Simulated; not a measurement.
**Equation of state of K$_{2}$Se**

```
K Se
1.0
     0.00000    3.83800    3.83800
     3.83800    0.00000    3.83800
     3.83800    3.83800    0.00000
K Se
2 1
Direct
  0.25000 0.25000 0.25000
  0.75000 0.75000 0.75000
  0.00000 0.00000 0.00000
```

The cell is COD entry 1011376, as deposited and not checked against the literature; nothing was relaxed.

Methods: DFT, LDA, all-electron LAPW, scalar-relativistic; DFT, LDA, PAW with the program's default frozen-core files, scalar-relativistic.

For LAPW: a Γ-centred 6×6×6 k mesh, Fermi–Dirac smearing of 0.03 eV, basis error target 1 meV/atom, no spin polarisation. PAW takes a cutoff of 420 eV at this cell (files made with PBE, cores remade for this functional). The runs share mesh, smearing and spin set-up. Plane-wave (PAW) pressures include the program's estimate of the Pulay term.

The cell above is scaled evenly, with fractional coordinates and shape held.

| V/V(cell) | V (Å³/atom) | P, LAPW (GPa) | P, PAW (GPa) | gap on the k mesh, LAPW (eV) |
| --- | --- | --- | --- | --- |
| 0.9400 | 35.428 | -0.50 | -0.51 | 2.02 |
| 0.9600 | 36.182 | -0.87 | -0.87 | 1.98 |
| 0.9800 | 36.936 | -1.20 | -1.20 | 1.94 |
| 0.9900 | 37.313 | -1.34 | -1.35 | 1.92 |
| 1.0000 | 37.690 | -1.48 | -1.48 | 1.90 |
| 1.0100 | 38.067 | -1.62 | -1.62 | 1.88 |
| 1.0200 | 38.444 | -1.74 | -1.74 | 1.86 |
| 1.0400 | 39.197 | -1.97 | -1.97 | 1.82 |
| 1.0600 | 39.951 | -2.17 | -2.17 | 1.78 |

Timing: 18 timed runs behind this (inputs of 3 atoms) took 3.2 to 20 s of wall time each (median 8.3 s), on one thread of Arm Neoverse V1 or Arm Neoverse V2. Launch command: `dft run input.yaml --threads 1 --pin off --max-ram 4096MiB --backend cpu --events-out ev --progress --plain --runs-dir out`. The hosts were shared, and the program was a development build.
